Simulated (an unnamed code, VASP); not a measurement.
**InAs: VASP beside the unnamed code**

```
In As
1.0
     4.31140    0.00000    0.00000
    -2.15570    3.73378    0.00000
     0.00000    0.00000    7.08879
In As
2 2
Direct
  0.33333 0.66667 0.00059
  0.66667 0.33333 0.50059
  0.33333 0.66667 0.37491
  0.66667 0.33333 0.87491
```

Measurements of this composition are mostly on another form, of space group No. 216.

Alike in both runs: task single point; functional PBE; k mesh 7 × 7 × 4; occupations gaussian, width 0.024 eV; no spin polarisation.

|  | VASP | unnamed code |
| --- | --- | --- |
| version | VASP 6.6.1 | unnamed code |
| potentials or method | VASP PAW PBE potentials, release 64 (In_d, As) | unnamed-code PAW |
| plane-wave cutoff (eV) | 520 | 420 |
| valence electrons in the cell | 36 | 56 |

```csv
,VASP,unnamed code,unnamed code less VASP
gap on the k mesh at the Fermi level (eV),none,none,-
pressure (GPa),2.0,2.0,-0.06
rms of the force components (eV/Å),0.006,0.006,0.0000
```

Atom by atom the forces differ by 0.000 eV/Å (rms over components). A gap of «none» marks a metal or a gap that the smearing closes. The functional is the same, so the differences come from potentials, cutoffs and numerics. The two sets of potentials don't hold the same shells in valence.

Caveats: this crystal is a semiconductor, whose small gap the functional closes, so the metal is an error of the method.

Time and hardware:

- unnamed code: 5.3 s of wall time on 2 threads of an Arm Neoverse V1, started by `dft run input.yaml --threads 2 --pin off --max-ram 5632MiB --backend cpu --events-out ev --progress --plain --runs-dir out`.

Each run was timed once on a host shared with other jobs, which can slow it. A time includes anything else that the run computed. The unnamed code was a development build. These times show the scale of the cost.
